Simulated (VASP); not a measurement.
CeB2Rh3:

```
CELL_PARAMETERS angstrom
5.49900 0.00000 0.00000
-2.74950 4.76227 0.00000
0.00000 0.00000 3.08500
ATOMIC_POSITIONS crystal
Ce 0.00000 0.00000 0.00000
Rh 0.00000 0.50000 0.50000
Rh 0.50000 0.50000 0.50000
Rh 0.50000 0.00000 0.50000
B 0.66667 0.33333 0.00000
B 0.33333 0.66667 0.00000
```

- Program: VASP 6.6.1
- Task: relaxation of cell and atoms
- Functional: RPBE
- Dispersion: D3
- Potentials or basis: VASP PAW PBE potentials, release 64 (Ce, Rh_pv, B)
- Cutoff: 600 eV
- k mesh: 5 × 5 × 7
- Occupations: fermi-dirac, width 0.05 eV
- Spin: collinear spin, ferromagnetic start
- Starting moments: [1.0, 0.6, 0.6, 0.6, 0.0, 0.0] μB

At the start: pressure -3.1 GPa; volume 13.46 Å³/atom.

Problem. How do energy, volume and symmetry change on relaxing?

Solution. Over 3 steps the energy falls by 2.1 meV/atom and the volume is 13.25 Å³/atom (-1.6 %); space group P6/mmm (No. 191, to 0.05 Å); moment 0.00 μB per cell.

The path:
```tsv
step	energy change (eV)	largest force (eV/Å)	pressure (GPa)	volume (Å³)
1	0.0000	0.0000	-3.13	80.79
2	0.0119	0.0000	4.66	77.75
3	-0.0129	0.0000	-0.01	79.50
```

Final structure:
```cif
data_structure
_symmetry_space_group_name_H-M 'P 1'
_symmetry_Int_Tables_number 1
_cell_length_a 5.4681
_cell_length_b 5.4681
_cell_length_c 3.0701
_cell_angle_alpha 90.000
_cell_angle_beta 90.000
_cell_angle_gamma 120.000
_cell_volume 79.50
loop_
_atom_site_label
_atom_site_type_symbol
_atom_site_fract_x
_atom_site_fract_y
_atom_site_fract_z
_atom_site_occupancy
Ce1 Ce 0.00000 0.00000 0.00000 1
Rh1 Rh 0.00000 0.50000 0.50000 1
Rh2 Rh 0.50000 0.50000 0.50000 1
Rh3 Rh 0.50000 0.00000 0.50000 1
B1 B 0.66667 0.33333 0.00000 1
B2 B 0.33333 0.66667 0.00000 1
```

Caveat: the magnetic or orbital state may not be the lowest; the PAW data sets were made with another functional, which shifts forces and pressure a little; without U or exact exchange the f levels are misplaced, which can close gaps and shift moments and volumes; pairwise dispersion overbinds metals, which lowers pressure and volume.

Run time: the RPBE+D3 cell relaxation behind this (6 atoms in its input) took 36 min of wall time on one MPI rank of Intel Xeon Platinum 8375C (Ice Lake). Command: `mpirun -np 1 vasp_std > vasp.out`. The host was shared with other jobs.
